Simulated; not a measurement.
P: the effect of functional

P, a slab with vacuum:

```
P
1.0
     3.26169    0.00000    0.00000
     0.00000   34.62308    0.00000
     0.00000    0.00000    4.60100
P
4
Direct
  0.50000 0.97026 0.90785
  0.50000 0.02974 0.09215
  0.00000 0.02974 0.40785
  0.00000 0.97026 0.59215
```

The slab is cut from a database's or a generator's crystal, which needn't be the stable form of the element.

The cell isn't the ideal one: volume scaled by 0.98.

Alike in all runs:

- Program: an electronic-structure code
- Task: single point
- Potentials or basis: all-electron LAPW, scalar-relativistic
- Basis error allowed: 0.002 eV/atom
- k mesh: 8 × 1 × 6
- Occupations: fermi-dirac, width 0.05 eV
- Spin: no spin polarisation

```csv
functional,cutoff,gap on the mesh (eV),largest force (eV/Å)
LDA,229 eV (chosen from the basis error),0.84,0.30
PBEsol,228 eV (chosen from the basis error),?,?
r2SCAN,228 eV (chosen from the basis error),1.09,0.28
```

Q: What does the run with functional PBEsol give?

A: gap on the mesh 0.88 eV; largest force 0.43 eV/Å.

A k mesh can miss the band edges.

Wall times with 4 atoms in the input: LDA single point, 25 s on 2 threads of Arm Neoverse V2; r2SCAN single point, 27 s on 2 threads of Arm Neoverse V2; PBEsol single point, 30 s on 2 threads of Arm Neoverse V1. Each time covers all that its run computed. The hosts were shared, so the times are rough. The program was a development build.
